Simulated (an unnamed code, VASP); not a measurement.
CuO (Tenorite): VASP beside the unnamed code

INCAR

```
PREC = Accurate
ENCUT = 520
EDIFF = 1E-7
ISMEAR = -1
SIGMA = 0.05
LREAL = False
LASPH = True
NELM = 100
ALGO = Normal
ISIF = 2
LWAVE = False
LCHARG = False
GGA = PE
NBANDS = 25
```

File KPOINTS:

```
regular mesh
0
Gamma
  10 10 5
```

File POSCAR:

```
CuO
1.0
    2.3129616560     -1.6902431073      0.0000000000
    2.3129616560      1.6902431073      0.0000000000
   -0.8489238166      0.0000000000      4.9910572484
Cu O
2 2
Direct
    0.4968000000      0.0032000000      0.5000000000
    0.0032000000      0.4968000000      0.0000000000
    0.4056000000      0.5714000000      0.7537000000
    0.5714000000      0.4056000000      0.2537000000
```

File input.yaml:

```yaml
crystal:
  lattice:
    - [2.312961656, -1.6902431073, 0.0]
    - [2.312961656, 1.6902431073, 0.0]
    - [-0.8489238166, 0.0, 4.9910572484]
  atoms:
    - { symbol: Cu, position: [0.4968, 0.0032, 0.5] }
    - { symbol: Cu, position: [0.0032, 0.4968, 0.0] }
    - { symbol: O, position: [0.4056, 0.5714, 0.7537] }
    - { symbol: O, position: [0.5714, 0.4056, 0.2537] }
hamiltonian:
  xc: pbe
  pseudopotentials: { kind: paw }
kpoints:
  mp_grid: { grid: [10, 10, 5] }
scf:
  occupations: { method: fermi_dirac, width: 0.05 }
output:
  forces: true
  stress: true
  eigenvalues: true
```

Change from the starting cell: volume scaled by 0.96.

Alike in both runs: task single point; functional PBE; k mesh 10 × 10 × 5; occupations fermi-dirac, width 0.05 eV; no spin polarisation.

```csv
,VASP,unnamed code
version,VASP 6.6.1,unnamed code
potentials or method,"VASP PAW PBE potentials, release 64 (Cu, O)",unnamed-code PAW
plane-wave cutoff (eV),520,420
valence electrons in the cell,34,50
```

|  | VASP | unnamed code | unnamed code less VASP |
| --- | --- | --- | --- |
| gap on the k mesh at the Fermi level (eV) | none | none | - |
| pressure (GPa) | 14.9 | 14.1 | -0.78 |
| largest component of the traceless stress (GPa) | 3.06 | 2.94 | -0.114 |
| rms of the force components (eV/Å) | 0.504 | 0.489 | -0.0153 |

Atom by atom the forces differ by 0.026 eV/Å (rms over components). A gap of «none» marks a metal or a gap that the smearing closes. The two sets of potentials don't hold the same shells in valence.

Caveats: the run has no spin polarisation; semilocal functionals often make such compounds metallic where correlation or magnetic order opens a gap, which also shifts bond lengths; the pressure holds a Pulay correction of +0.7 GPa for the finite cutoff (unnamed code).

How long it took:

|  | VASP | unnamed code |
| --- | --- | --- |
| wall time | not given | 14 s |
| run on | 1 core | 1 thread |
| processor | Intel Xeon Platinum 8488C (Sapphire Rapids) | Intel Xeon at 2.3 GHz |
| launch command | `mpirun -np 1 vasp_std > vasp.out` | `dft run input.yaml --threads 1 --pin off --max-ram 3584MiB --backend cpu --events-out ev --progress --plain --runs-dir out` |

Each run was timed once on a host shared with other jobs, which can slow it. A run may also have computed things that aren't shown. The unnamed code was a development build.
